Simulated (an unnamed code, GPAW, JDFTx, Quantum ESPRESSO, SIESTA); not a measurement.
## YSb: 5 runs at one level of theory

```
Sb Y
1.0
     0.00000    3.09500    3.09500
     3.09500    0.00000    3.09500
     3.09500    3.09500    0.00000
Sb Y
1 1
Direct
  0.00000 0.00000 0.00000
  0.50000 0.50000 0.50000
```

Alike in all runs: task single point; functional PBEsol; k mesh 8 × 8 × 8; occupations fermi-dirac, width 0.05 eV; no spin polarisation; no spin-orbit coupling. A missing gap at this level doesn't show that the real crystal is a metal. Pressure is positive in compression and, in plane waves, holds the error of the finite cutoff.

```
                                                                                      program and potentials  plane-wave cutoff (eV)         notes  band gap (eV)  pressure (GPa)
                                              JDFTx, PseudoDojo-SR-PBEsol-0.4.1-standard with smoothed tails                    1088             -         no gap           -2.18
SIESTA, files PseudoDojo sr-pbesol-0.4.1-standard, DZP (energy shift 0.003 Ry; two zetas on semicore shells)                       -  atomic basis         no gap           -2.09
                                                                           Quantum ESPRESSO, GBRV 1.5 PBEsol                     612             -         no gap           -2.30
                                                           GPAW, PAW data sets generated for this functional                     600             -         no gap           -2.35
                                                             unnamed, all-electron LAPW, scalar-relativistic                       -             -         no gap           -2.13
```

None finds a gap. The pressure spans -2.35 (GPAW, PAW data sets generated for this functional) to -2.09 GPa (SIESTA, files PseudoDojo sr-pbesol-0.4.1-standard, DZP (energy shift 0.003 Ry; two zetas on semicore shells)), with all-electron results at -2.13. Rows in atomic bases carry the error of their basis and grid, which can be large.

Differences between rows come from potentials, basis sets and numerical settings, since the functional is the same but for its coding. Runs on potential files found faulty are left out.

Wall-clock times with 2 atoms in the input: PBEsol single point in the unnamed code, 9.4 s on one thread. Each time covers all that its run computed. The hosts were shared, so the times are rough. The unnamed code was a development build. The version of Quantum ESPRESSO was 7.5.
